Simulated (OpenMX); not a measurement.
Crystal: HfRu.

```
Hf Ru
1.0
     3.23300    0.00000    0.00000
     0.00000    3.23300    0.00000
     0.00000    0.00000    3.23300
Hf Ru
1 1
Direct
  0.00000 0.00000 0.00000
  0.50000 0.50000 0.50000
```

```yaml
Program: OpenMX 3.8.5
Task: single point
Functional: PBE
Potentials_or_basis: OpenMX 2013 PBE set, Hf7.0-s3p2d2f1, Ru7.0-s3p2d2, grid cutoff 400 Ry
k_mesh: 9 × 9 × 9
Occupations: fermi-dirac, width 0.05 eV
Spin: no spin polarisation
```

On this cell: pressure 2.6 GPa; largest force zero by symmetry; band gap on the k mesh none (metal or under the smearing width).

The same run follows on a disturbed copy (atoms moved at random, drawn with an rms of 0.05 Å):

```
Hf Ru
1.0
     3.23300    0.00000    0.00000
     0.00000    3.23300    0.00000
     0.00000    0.00000    3.23300
Hf Ru
1 1
Direct
  0.99472 0.98927 0.01370
  0.49172 0.50262 0.49955
```

Q: What does the disturbed cell give?

A: The energy (extrapolated to zero smearing) moves by +7.9 meV/atom; pressure 2.8 GPa; largest force 0.491 eV/Å; band gap on the k mesh none (metal or under the smearing width).

Forces in eV/Å, atoms in the order of the input:
```
Hf  -0.073  0.334 -0.353
Ru   0.080 -0.328  0.353
```

Caveats: the basis of atomic orbitals isn't converged, which shifts pressures, moduli and gaps.

Timing: of two timed runs behind this (PBE single point; inputs of 2 atoms), the shorter took 1.8 min of wall time and the longer 1.9 min, on one thread of AMD EPYC 9R45 (Zen 5). Launch command: `openmx HfRu.dat -nt 1 > HfRu.std`. The hosts were shared with other jobs, which can slow a run.
